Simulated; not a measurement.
**HfS2: Te on a S site**

These are results of an electronic-structure code, DFT PBE+D3(BJ), scalar-relativistic, plane waves, PAW, not measurements. Settings: 420 eV cutoff, 2×2×2 k-mesh, shifted by half a step, Gaussian smearing of 0.01 eV, collinear spin in charge +1, -1 alone.

Host crystal, relaxed:

```
CELL_PARAMETERS angstrom
3.60586 0.00000 0.00000
-1.80293 3.12277 0.00000
0.00000 0.00000 5.77039
ATOMIC_POSITIONS crystal
Hf 0.00000 0.00000 0.00000
S 0.66667 0.33333 0.74761
S 0.33333 0.66667 0.25239
```

Supercell of 27 atoms, rows in host cell vectors: -2 -1 -1; 1 2 -1; 1 -1 -1. Atoms relax at the host's cell from a start displaced at random by 0.05 Å near the defect, so other minima may exist. The cell is small, so energies carry finite-size errors of tenths of an eV. The host's Kohn–Sham gap is 0.85 eV. Atoms are taken from and returned to the elements' standard states. Charged cells are corrected for image charges with the computed static dielectric tensor (mean 30.3) and aligned with the host's potential at far atoms (alignment terms reach 0.48 eV; the program doubts the alignment in some charges, where it is up to 0.33 eV). No band-filling term is added, and the Fermi level counts from the host's valence band top.

Spin-orbit coupling is left out, which matters for the bands and energies of heavy elements.

Defect: Te on a S site at (0.667, 0.333, 0.748) of the host cell.

What is the formation energy of the neutral defect?

1.45 eV.

Does the neutral defect carry a moment, and how do its surroundings relax?

The neutral run had no spin polarisation, so a moment wasn't tested. The nearest neighbours before are 3 Hf at 2.54 Å; after relaxation the atoms near the site are 3 Hf at 2.84 Å; the largest move is 0.35 Å.

Charges +1, 0, -1 were computed. Which is stable where in the gap?

Among the charges computed the stable one is +1 at the valence band top, changing to 0 at 0.02 eV. In charge -1 the extra carrier would gain by moving to a band edge of the host, so it isn't bound in the gap. In charge +1, -1 the cell has partly filled bands: a level of the defect may be part filled, the carrier may sit in the host's bands, or levels may cross between the k points, so transitions that involve it are doubtful. Levels between neighbouring charges: (+1/0) 0.02 eV, (0/-1) 0.95 eV.

Wall time of the runs with 27 atoms in the input, where recorded: PBE+D3(BJ) single point, 6.6 s on 4 threads of Arm Neoverse V2; PBE+D3(BJ) relaxation (3 runs), 2 to 4.5 min each on 4 threads of Intel Xeon Platinum 8259CL (Skylake/Cascade Lake). Launch command: `dft run input.yaml --threads 4 --pin off --max-ram 10240MiB --backend cpu --events-out ev --progress --plain --runs-dir out`. Each time covers all that its run computed. The machines were shared with other jobs. The program was a development build.
